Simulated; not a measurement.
# B2W: response to strain

Aim: deform B2W (equal xy, yz and zx engineering shear strains of +2 %) and compute stress, forces and field gradients with LAPW and PAW.

Method: DFT LDA, scalar-relativistic.

4 further runs of the same task are left out: 4 that didn't finish. Runs told in other sessions of the task aren't counted.

## 1. The starting structure

Symmetry: P6/mmm, No. 191, hexagonal system. Conventional cell: a = 3.020 Å, b = 3.020 Å, c = 3.050 Å, α = 90.00°, β = 90.00°, γ = 120.00°. B (site symmetry -6m2) has 3 B at 1.74 Å and 6 W at 2.32 Å in its first shell of neighbours. W (site symmetry 6/mmm) has 12 B at 2.32 Å in its first shell of neighbours.

As a file:

```
CELL_PARAMETERS angstrom
3.02000 0.00000 0.00000
-1.51000 2.61540 0.00000
0.00000 0.00000 3.05000
ATOMIC_POSITIONS crystal
B 0.33333 0.66667 0.50000
B 0.66667 0.33333 0.50000
W 0.00000 0.00000 0.00000
```

Atoms are numbered in the order of the input: B1, B2, W3.

## 2. The deformed structure

Space group P6/mmm before, P-1 after.

## 3. Full-potential LAPW

The input, input.yaml:

```yaml
crystal:
  lattice:
    - [3.0200014205, 0.0302000142, 0.0302000142]
    - [-1.4838467308, 2.6002979425, 0.0110539724]
    - [0.0305, 0.0305, 3.05]
  atoms:
    - { symbol: B, position: [0.3333333333, 0.6666666667, 0.5] }
    - { symbol: B, position: [0.6666666667, 0.3333333333, 0.5] }
    - { symbol: W, position: [0.0, 0.0, 0.0] }
kpoints:
  mp_grid: { grid: [14, 14, 12] }
  band_path:
    path:
      - [0.0, 0.0, 0.0]
      - [0.0, -0.5, 0.0]
      - [0.0, 0.0, 0.5]
      - [0.0, 0.0, 0.0]
      - [-0.5, 0.0, 0.0]
      - [-0.5, 0.5, -0.5]
      - [0.0, 0.0, 0.0]
      - [-0.5, 0.0, -0.5]
      - [-0.5, 0.5, 0.0]
    npoints: 5
scf:
  occupations: { method: fermi_dirac, width: 0.05 }
hamiltonian:
  xc: lda
  pseudopotentials: { kind: all_electron, lapw: { basis_error: 0.0005 } }
output:
  forces: true
  stress: true
  eigenvalues: true
```

Run with:

```console
$ dft run input.yaml --threads 1 --pin off --max-ram 4096MiB --backend cpu --events-out ev --progress --plain --runs-dir out
```

Log, shortened:

```text
LAPW: plane waves up to 9.643 Å⁻¹, error target 5.0e-4 eV per atom; small_component_spin mean_spin; B in spheres of 0.864 Å, 5 of its electrons in bands, Dirac shells []; W in spheres of 1.302 Å, 44 of its electrons in bands, Dirac shells []
[...]
Pseudopotentials: kind: all_electron
Pseudopotential: B, LAPW, valence charge 5, Koelling and Harmon's equation, gaussian nucleus
Pseudopotential: W, LAPW, valence charge 44, Koelling and Harmon's equation, gaussian nucleus
Functional definition: SPW92
[...]
Crystal: 3 atoms, lattice volume = 24.083 Å³
Basis set: ecut = 354.3009778085784 eV, 379 PW (Γ), exchange–correlation at level 2
Bands: 33, of which v1, the nominal top of the filled ones, is band 27 counted from 1 (26 counted from 0)
Symmetry: 2 space group operations
Space group: P-1 (ITA 2), of the structure as read, at distance tolerance 2.9e-5 Å
k-points: 1180 of 2352
[...]
SCF iter   1: F=—  HF=-440289.566072 eV  |F-HF|=—  |Δ(HF+E_count)|=         —  Δρ=1.08e-1  dr2=4.64e0  ethr=8.60e-3  ⟨swp⟩=2.0  Hψ=250579  notcnv=0
[...]
SCF iter   9: F=-440287.826000 eV  HF=-440287.826000 eV  |F-HF|=2.39e-8  |Δ(HF+E_count)|=   9.29e-8  Δρ=1.15e-5  dr2=3.57e-8  ethr=7.55e-10  ⟨swp⟩=2.1  Hψ=110139  notcnv=0
[...]
NSCF: frozen V_eff on 41 k-points
SCF converged after 9 iterations
Free energy (F): -440287.826000 eV
[...]
E sigma→0 (E₀):  -440287.820645 eV
Entropy (-TS):   -0.010711 eV (-3.570 meV/atom)
Fermi energy:    27.075817 eV
[...]
--- Forces (eV/Å), atoms counted from 1 ---
  atom   1  B      0.02319794     0.00128265    -0.00707221
  atom   2  B     -0.02319794    -0.00128265     0.00707221
  atom   3  W      0.00000000     0.00000000     0.00000000
[...]
--- Stress (GPa, compression-positive) ---
       17.218302      -3.662719      -4.021524
       -3.662719      17.207412      -4.015452
       -4.021524      -4.015452      33.619340
  P = ⅓ Tr σ = 22.6817 GPa (226.817 kbar)
--- Band table (eV; the first three rows and the last of 1180) ---
[...]
```

Wall time 5.2 min (1 thread of AMD EPYC 7R43 (Zen 3), shared host); peak memory 3.2 GiB.

Result: pressure 22.68 GPa; no gap; largest force 0.024 eV/Å.

## 4. PAW on the default files

The input, input.yaml:

```yaml
crystal:
  lattice:
    - [3.0200014205, 0.0302000142, 0.0302000142]
    - [-1.4838467308, 2.6002979425, 0.0110539724]
    - [0.0305, 0.0305, 3.05]
  atoms:
    - { symbol: B, position: [0.3333333333, 0.6666666667, 0.5] }
    - { symbol: B, position: [0.6666666667, 0.3333333333, 0.5] }
    - { symbol: W, position: [0.0, 0.0, 0.0] }
kpoints:
  mp_grid: { grid: [14, 14, 12] }
scf:
  occupations: { method: fermi_dirac, width: 0.05 }
hamiltonian:
  xc: lda
  pseudopotentials: { kind: paw }
output:
  forces: true
  stress: true
  eigenvalues: true
  efg: { contact_densities: true }
  write_density: true
  write_potential: true
  elf: true
  volumetric_format: npy
```

Run with:

```console
$ dft run input.yaml --threads 1 --pin off --max-ram 4096MiB --backend cpu --events-out ev --progress --plain --runs-dir out
```

Log, shortened:

```text
W: output.efg is read without spin–orbit coupling, which moves field gradients at and beside such atoms by some per cent and up to a factor of two; PAW files take it under magnetization.noncollinear and magnetization.spin_orbit
[...]
Pseudopotentials: kind: paw
Pseudopotential: B, paw, valence charge 3, recommended cutoff 420 eV (normal)
Pseudopotential: W, paw, valence charge 14, recommended cutoff 420 eV (normal)
[... 1 set-up line as earlier in the session ...]
[...]
Crystal: 3 atoms, lattice volume = 24.083 Å³
Basis set: ecut = 420 eV, 455 PW (Γ)
Bands: 14, of which v1, the nominal top of the filled ones, is band 10 counted from 1 (9 counted from 0)
[... 2 set-up lines as earlier in the session ...]
k-points: 1180 of 2352
[...]
--- Stress (GPa, compression-positive) ---
       17.377427      -3.667333      -4.042664
       -3.667333      17.367906      -4.036730
       -4.042664      -4.036730      33.852860
  P = ⅓ Tr σ = 22.8661 GPa (228.661 kbar)
--- PAW observables at the nuclei: V_zz in 10²¹ V/m², potentials from the cell's mean, atoms counted from 1 ---
  atom   1  B  V_zz =    +0.217874   η = 0.2118   by run symmetry: allowed
            electrostatic potential = -341.702890 V   contact ρ = 475.013725 e/Å³
  atom   2  B  V_zz =    +0.217874   η = 0.2118   by run symmetry: allowed
            electrostatic potential = -341.702890 V   contact ρ = 475.013725 e/Å³
  atom   3  W  V_zz =    +9.845701   η = 0.0066   by run symmetry: allowed
            electrostatic potential = -14819.187565 V   contact ρ = 8788578.681878 e/Å³
--- Band table (eV; the first three rows and the last of 1180) ---
  k-point 0: bands = ["-52.4899", "-16.8634", "-16.6066", "-16.5707", "5.9628", "16.1638", "16.3736", "16.4625", "18.8892", "22.8591", "22.9578", "25.8214", "25.8937", "25.9945"]
[...]
```

Run time: 22 s. Hardware: 1 thread of AMD EPYC 7R43 (Zen 3), shared host; peak memory 0.68 GiB.

Result: pressure 22.87 GPa; no gap; largest force 0.025 eV/Å; Vzz B1 0.22 (η = 0.21), W3 9.85 (η = 0.01) (10²¹ V/m²).

Density in a lattice plane of the grid's cell (edges 3.02 and 2.99 Å, at 0.500 of the third edge), which holds B.

Ten even steps from '0' (0.29 e/Å³) to '9' (0.86 e/Å³):
```
000012346789987543210000
000123467899986532110000
011234678999986532110000
112356788778876532111111
234567754356876543221112
345777531146877543332233
567887410257987655444444
778986323589987766666666
889987667899998887777777
888988778999999987788988
877777778889999876678998
766666666778998532368987
544444455678975201478876
333223334577864113577754
221112234567865345776543
111111123567887788765321
000001123568999987643211
000001123568999876432100
000001234578998764321000
000001235678987653210000
```
Columns run along the first of these edges and rows up along the second, over one cell in 24 and 20 even steps from the bottom left corner. Atoms in the plane (fractional): B at (0.33, 0.67), B at (0.67, 0.33).

ELF in the same plane.

Ten even steps from '0' (0.00) to '9' (0.80):
```
333345678899998876543333
334456677778887765443333
344566665555666665443333
455666532122355665544444
566764210001356766555455
777753100001467777665566
888742000013578887666677
998741000035899987666788
998742112468999876556789
998753235689998653235789
998765567899986421124789
988766678999853000014789
877666678887531000024788
766556677776410000135777
555455566765310001246766
444444556655322123566655
333334456666655556666544
333334456778887777665443
333334567889999887654333
333344567899999876544333
```
Columns run along the first of these edges and rows up along the second, over one cell in 24 and 20 even steps from the bottom left corner. Atoms in the plane (fractional): B at (0.33, 0.67), B at (0.67, 0.33).

Both are smooth fields of the valence electrons: close to the nuclei they are not physical.

Maxima of ELF outside the ion cores: 0.80 on the B–B line, 0.9 Å from B.

## 5. Stress and forces compared

Stress (GPa, compression positive):

```tsv
method	xx	yy	zz	yz	xz	xy
LAPW	17.22	17.21	33.62	-4.02	-4.02	-3.66
PAW	17.38	17.37	33.85	-4.04	-4.04	-3.67
```

Forces (eV/Å):

```tsv
atom	LAPW x	LAPW y	LAPW z	PAW x	PAW y	PAW z
B1	0.023	0.001	-0.007	0.024	0.001	-0.007
B2	-0.023	-0.001	0.007	-0.024	-0.001	0.007
W3	0.000	0.000	0.000	0.000	0.000	0.000
```

```
method  pressure (GPa)  largest force (eV/Å)  Vzz B1 (10²¹ V/m²)  Vzz W3 (10²¹ V/m²)  SCF cycles, by the record's count
  LAPW           22.68                 0.024                   –                   –                                  9
   PAW           22.87                 0.025                0.22                9.85                                  6
```

## 6. Results

| quantity | value |
| --- | --- |
| pressure | LAPW 22.68, PAW 22.87 GPa |
| largest shear or deviatoric stress (LAPW) | 10.94 GPa |

The largest part of the stress beyond the pressure is 10.94 GPa in size, in the zz component; the atoms are carried along and not relaxed. No run of the undeformed cell stands beside it, so pressure and stress hold what the given cell had before the change, as far as its symmetry allows. PAW: stress within 0.24 GPa of LAPW, forces within 1 meV/Å. Spin-orbit coupling is left out, though the cell holds W; in elements this heavy it can shift bands and gaps by tenths of an eV.
